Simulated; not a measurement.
# LaRuSi: a workflow

**The experiment.** The Crystallography Open Database holds a cell as deposited of tetragonal LaRuSi (space group P4/nmm), temperature not stated (1993): a, c = 4.211, 7.078 Å, 20.92 Å³/atom.

Level of theory: DFT, PBE, scalar-relativistic, no spin polarisation; plane waves to 420 eV with PAW datasets, 8×8×4 k-mesh, Gaussian smearing of 0.05 eV; PAW files: the program's generated set soft_2.

The chain of runs began from a cell as deposited in COD, expanded in volume.

Starting cell, 1 % over the database's volume:

```
La Si Ru
1.0
     4.22499    0.00000    0.00000
     0.00000    4.22499    0.00000
     0.00000    0.00000    7.10152
La Si Ru
2 2 2
Direct
  0.50000 0.00000 0.67900
  0.00000 0.50000 0.32100
  0.50000 0.00000 0.17500
  0.00000 0.50000 0.82500
  0.00000 0.00000 0.00000
  0.50000 0.50000 0.00000
```

The runs in order:

```csv
run,level,k-mesh,kind,V (Å³/atom),P (GPa),E − E(final) (meV/atom),gap on the mesh (eV)
1,PBE,8×8×4,cell and atoms relaxed,21.65,0.0,0.0,metal
```

The final structure (symmetry read at 0.01 Å). The structure is tetragonal, space group P4/nmm (No. 129). The conventional cell has a = 4.253 Å, b = 4.253 Å, c = 7.181 Å, α = 90.00°, β = 90.00°, γ = 90.00°. Around La (site symmetry 4mm) lie 4 Ru at 3.11 Å and 5 Si at 3.20 to 3.46 Å. Around Si (site symmetry 4mm) lie 4 Ru at 2.44 Å. Around Ru (site symmetry -4m2) lie 4 Si at 2.44 Å. (Shells end 15 % past the nearest neighbour.)

At the final geometry the gap, band path included, is zero (metallic). Against the elements' standard states, run alike and uncorrected, the formation energy is -0.78 eV/atom. The runs in the table took roughly 1.8 core-minutes.

**Comparison.** The computed cell (4.253, 7.181 Å, 21.65 Å³/atom) differs from the database's by +3.5 % in volume, about +1.2 % in length. PBE usually overestimates volumes by a few per cent.

These numbers lack spin–orbit coupling.

Hardware for the timed run behind this: 4 threads of Arm Neoverse V1. The host was shared, and the program was a development build.
